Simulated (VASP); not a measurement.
Input of a VASP 6.6.1 run:

INCAR

```
PREC     = Accurate       # precision mode
ENCUT    = 520            # plane-wave cutoff, eV
EDIFF    = 1E-6           # SCF threshold, eV
ISMEAR   = 1              # smearing method
SIGMA    = 0.1            # smearing width, eV
LREAL    = F              # projectors in reciprocal space
LASPH    = T              # aspherical terms in the spheres
NELM     = 80             # most SCF steps
ALGO     = Normal         # electronic algorithm
ISIF     = 2              # what is computed and relaxed
LWAVE    = F              # write WAVECAR
LCHARG   = F              # write CHGCAR
MAGMOM   = 0 0 0 0 0 0 0 0 0 # initial moments
LORBIT   = 11             # projections on sites
LSORBIT  = T              # spin-orbit coupling
GGA_COMPAT= F            
LMAXMIX  = 4              # l up to which the mixer works
GGA      = PE             # functional
```

The input KPOINTS:

```
Automatic mesh
0
Gamma
  6 6 4
```

Contents of POSCAR:

```
Te2Pd                                   
1.0
    4.0477359829      0.0000000000      0.0000000000
   -2.0238679914      3.5054421890     -0.0000000000
   -0.0000000000     -0.0000000000      5.0348225457
  Te              Pd            
     2     1
Direct
     0.3333333332999970    0.6666666667000030    0.2724303605802231
     0.6666666667000030    0.3333333332999970    0.7275696394197768
     0.0000000000000000    0.0000000000000000    0.0000000000000000
```

File KPOINTS_OPT:

```
explicit points
213
Reciprocal
 0.0000000000  0.0000000000  0.0000000000 1
 0.0357142857  0.0000000000  0.0000000000 1
 0.0714285714  0.0000000000  0.0000000000 1
 0.1071428571  0.0000000000  0.0000000000 1
 0.1428571429  0.0000000000  0.0000000000 1
 0.1785714286  0.0000000000  0.0000000000 1
[... 205 lines left out ...]
 0.5000000000  0.0000000000  0.0285551000 1
 0.5000000000  0.0000000000 -0.0285551000 1
```

Potentials or basis: VASP PAW PBE potentials, release 64 (Te, Pd).

Run with:

```console
$ cat potpaw_PBE.64/Te/POTCAR potpaw_PBE.64/Pd/POTCAR > POTCAR
$ mpirun -np 1 vasp_ncl > vasp.out
```

(1) Predict the largest force.

(2) Estimate the pressure.

Results:

(1) 0.057 eV/Å.

(2) 4.0 GPa.

Caveat: the cell's inner coordinates are idealised or old, which leaves forces on the atoms.

The PBE band structure with spin-orbit coupling behind this (3 atoms in its input) took 8.4 min of wall time on one MPI rank of Intel Xeon Platinum 8375C (Ice Lake). The host was shared with other jobs, which can slow a run.
